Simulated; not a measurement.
**Defect calculation, host HfO2**

Level of theory: DFT PBE, scalar-relativistic, plane waves, PAW. Settings: 420 eV cutoff, 2×2×2 k-mesh, Gaussian smearing of 0.01 eV, collinear spin.

Host crystal, relaxed:

```
Hf O
1.0
     3.60430    0.00000    0.00000
     0.00000    3.60430    0.00000
     0.00000    0.00000    5.26397
Hf O
2 4
Direct
  0.50000 0.50000 0.50000
  0.00000 0.00000 0.00000
  0.00000 0.50000 0.69325
  0.50000 0.00000 0.80675
  0.50000 0.00000 0.30675
  0.00000 0.50000 0.19325
```

Supercell of 24 atoms, rows in host cell vectors: 2 0 0; 0 2 0; -1 -1 1. Atoms relax at the host's cell from a start displaced at random by 0.05 Å near the defect, so other minima may exist. The cell is small, so energies carry finite-size errors of tenths of an eV. The host's Kohn–Sham gap is 4.67 eV. Atoms are taken from and returned to the elements' standard states.

Spin-orbit coupling is left out, which matters for the bands and energies of heavy elements.

The defect is a foreign atom on a Hf site at (0.500, 0.500, 0.500) of the host cell.

| charge | E_f at the valence band top (eV) | moment (μB) | largest move (Å) | atoms near the site |
| --- | --- | --- | --- | --- |
| 0 | 3.41 | 1.00 | 0.14 | 4 O at 2.02 Å, 2 O at 2.46 Å, 2 O at 2.47 Å |

Problem. Which element is it? Judge by the nearest distance in charge 0 and covalent radii.
A. N
B. C
C. Sr
D. K
E. Ta

Solution. E. The nearest neighbour is O at 2.02 Å, and the summed covalent radii with O are 1.42 Å for C, 2.69 Å for K, 1.37 Å for N, 2.61 Å for Sr, 2.36 Å for Ta, so Ta fits best. Bonds can miss such sums by a tenth of an ångström or more.

This form isn't the usual stable structure of the compound.

Timing: 5 of the runs behind this needed 4.2 to 99 s of wall time each (median 16 s), on 1 to 4 threads of Intel Xeon 6975P-C (Granite Rapids) or Intel Xeon Platinum 8259CL (Skylake/Cascade Lake), where recorded. Among them: PBE single point, 4.2 s on 4 threads; PBE relaxation, 99 s on 4 threads. The times give a sense of scale, and aren't a controlled comparison. Some machines were shared, and the program was a development build.
